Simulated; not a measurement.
NbH2 (Fm-3m), a vibration from a frozen displacement

Level of theory: DFT r2SCAN, scalar-relativistic, plane waves, PAW. Settings: plane waves to 500 eV, k-mesh 18×18×18 (Γ-centred), Gaussian smearing 0.15 eV. No spin polarisation. Energies are free energies at this smearing, counted from the undisturbed cell; pressure is positive in compression.

Zero of the scan (as given, not relaxed at this level; it stands at -1.9 GPa, and it needn't be the usual structure):

```xyz
3
Lattice="0.0000 2.2815 2.2815 2.2815 0.0000 2.2815 2.2815 2.2815 0.0000" Properties=species:S:1:pos:R:3 pbc="T T T"
Nb    0.0000    0.0000    0.0000
H     1.1407    1.1407    1.1407
H     3.4223    3.4223    3.4223
```

Every H atom is moved by x along the Cartesian unit vector (-0.577, -0.577, -0.577); the cell and all other atoms stay fixed. The cell's volume is 23.75 Å³; the moved atoms weigh 2.016 u together and the others 92.906 u. Some rows repeat others by symmetry and weren't run.

| x (Å) | ΔE (meV/cell) | total force on the moved atoms along the move (eV/Å) | pressure (GPa) |
| --- | --- | --- | --- |
| -0.2000 | 172.86 | 1.9068 | 0.9420 |
| -0.1750 | 129.12 | 1.5963 | 0.2641 |
| -0.1500 | 92.81 | 1.3134 | -0.3176 |
| -0.1250 | 63.26 | 1.0538 | -0.8052 |
| -0.1000 | 39.95 | 0.8149 | -1.2006 |
| -0.0750 | 22.31 | 0.5996 | -1.5096 |
| -0.0500 | 9.87 | 0.3963 | -1.7314 |
| -0.0250 | 2.46 | 0.1969 | -1.8639 |
| 0.0000 | 0.00 | 0.0000 | -1.9079 |
| 0.0250 | 2.46 | -0.1969 | -1.8639 |
| 0.0500 | 9.87 | -0.3963 | -1.7314 |
| 0.0750 | 22.31 | -0.5996 | -1.5096 |
| 0.1000 | 39.95 | -0.8149 | -1.2006 |
| 0.1250 | 63.26 | -1.0538 | -0.8052 |
| 0.1500 | 92.81 | -1.3134 | -0.3176 |
| 0.1750 | 129.12 | -1.5963 | 0.2641 |
| 0.2000 | 172.86 | -1.9068 | 0.9420 |

Task: What frequency belongs to this motion?

Result: The force constant is k = −dF/dx = 7.877 eV/Å², from the parabola through x = -0.0250, 0 and 0.0250. In every cell the moved atoms swing against the rest, so the mass is μ = m₁m₂/(m₁ + m₂) = 1.973 u, and ν̃ = 521.5 cm⁻¹ × √(|k|/μ) = 1042 cm⁻¹, at this cell's pressure of -1.9 GPa. To first order in x, and within 1 %, the force on every atom lies along the move and, within each of the two groups, in proportion to the atom's mass, so this is itself a mode at the zone centre of this cell.

Task: How far does the harmonic law reach?

Result: At x = -0.200 Å, kx²/2 = 157.55 meV against the computed 172.86 meV (+9.7 %): the well stiffens in this direction at large amplitude.

Task: The pressure changes with x². What does that say about the frequency under compression?

Result: With E = k(V)x²/2, k ∝ V^(−2γ) and x scaling with the cell as V^(1/3), P − P0 = −∂E/∂V = (2γ − 2/3) ΔE/V. At x = 0.0500 Å, V(P − P0) = 23.75 × 0.17650 / 160.2 eV = 26.17 meV and ΔE = 9.87 meV, so γ = 1/3 + V(P − P0)/(2ΔE) = 1.66. This is the Grüneisen parameter of the motion under uniform scaling of the cell: shrinking the cell evenly by 1 % in volume raises the frequency by about 1.66 %.

In a metal these slopes depend on the k mesh and the smearing.

Time and hardware: 9 of the runs behind this (r2SCAN single point; inputs of 3 atoms) needed 6.4 to 44 s of wall time each (median 31 s), on one thread of Arm Neoverse V1 or Arm Neoverse V2. Launch command: `dft run input.yaml --threads 1 --pin off --max-ram 2560MiB --backend cpu --events-out ev --progress --plain --runs-dir out`. The hosts were shared with other jobs. The program was a development build.
